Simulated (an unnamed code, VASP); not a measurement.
## Two plane-wave programs on SnS2 (Berndtite-2T)

Contents of INCAR:

```
SYSTEM = SnS2
PREC = Accurate
ENCUT = 520
EDIFF = 1E-7
ISMEAR = 0
SIGMA = 0.027000000000000003
LREAL = .FALSE.
LASPH = .TRUE.
NELM = 100
ALGO = Normal
ISIF = 2
LWAVE = .FALSE.
LCHARG = .FALSE.
GGA = PE
```

The input KPOINTS:

```
Automatic mesh
0
G
  8 8 5
  0 0 0
```

File POSCAR:

```
SnS2
1.0
    3.6390000000      0.0000000000      0.0000000000
   -1.8195000000      3.1514664444      0.0000000000
    0.0000000000      0.0000000000      5.8680000000
Sn S
1 2
Direct
    0.0000000000      0.0000000000      0.0000000000
    0.6666666667      0.3333333333      0.7500000000
    0.3333333333      0.6666666667      0.2500000000
```

The input input.yaml:

```yaml
crystal:
  lattice:
    - [3.639, 0.0, 0.0]
    - [-1.8195, 3.1514664444, 0.0]
    - [0.0, 0.0, 5.868]
  atoms:
    - { symbol: Sn, position: [0.0, 0.0, 0.0] }
    - { symbol: S, position: [0.6666666667, 0.3333333333, 0.75] }
    - { symbol: S, position: [0.3333333333, 0.6666666667, 0.25] }
hamiltonian:
  xc: pbe
  pseudopotentials: { kind: paw }
kpoints:
  mp_grid: { grid: [8, 8, 5] }
scf:
  occupations: { method: gaussian, width: 0.027 }
output:
  forces: true
  stress: true
  eigenvalues: true
  write_density: true
  write_potential: true
  elf: true
  volumetric_format: npy
```

Alike in both runs: task single point; functional PBE; k mesh 8 × 8 × 5; occupations gaussian, width 0.027 eV; no spin polarisation.

|  | VASP | unnamed code |
| --- | --- | --- |
| version | VASP 6.6.1 | unnamed code |
| potentials or method | VASP PAW PBE potentials, release 64 (Sn_d, S) | unnamed-code PAW |
| plane-wave cutoff (eV) | 520 | 420 |
| valence electrons in the cell | 26 | 26 |

```csv
,VASP,unnamed code,unnamed code less VASP
gap on the k mesh at the Fermi level (eV),1.48,1.46,-0.014
least direct gap on the mesh (eV),1.95,1.95,0.000
pressure (GPa),4.2,4.3,+0.14
largest component of the traceless stress (GPa),0.23,0.26,+0.026
rms of the force components (eV/Å),0.114,0.117,+0.0035
```

Atom by atom the forces differ by 0.004 eV/Å (rms over components).

Caveats: spin-orbit coupling is left out, which moves the levels of the heavy elements; this functional lacks dispersion, which binds the layers, so the pressure and a relaxed spacing across them are unreliable; an odd mesh through Γ misses points on the zone boundary, where band edges often lie (VASP); odd divisions of the mesh miss points on the zone boundary, where band edges often lie, so the gap on the mesh can be too wide (unnamed code).

How long it took:

- unnamed code: 7.7 s of wall time on 2 threads of an Intel Xeon at 2.5 GHz (Skylake/Cascade Lake), started by `dft run input.yaml --threads 2 --pin off --max-ram 5632MiB --backend cpu --events-out ev --progress --plain --runs-dir out`.

Each time is that of a single run on a host shared with other jobs, which can slow it. A run may also have computed things that aren't shown. The unnamed code was a development build.
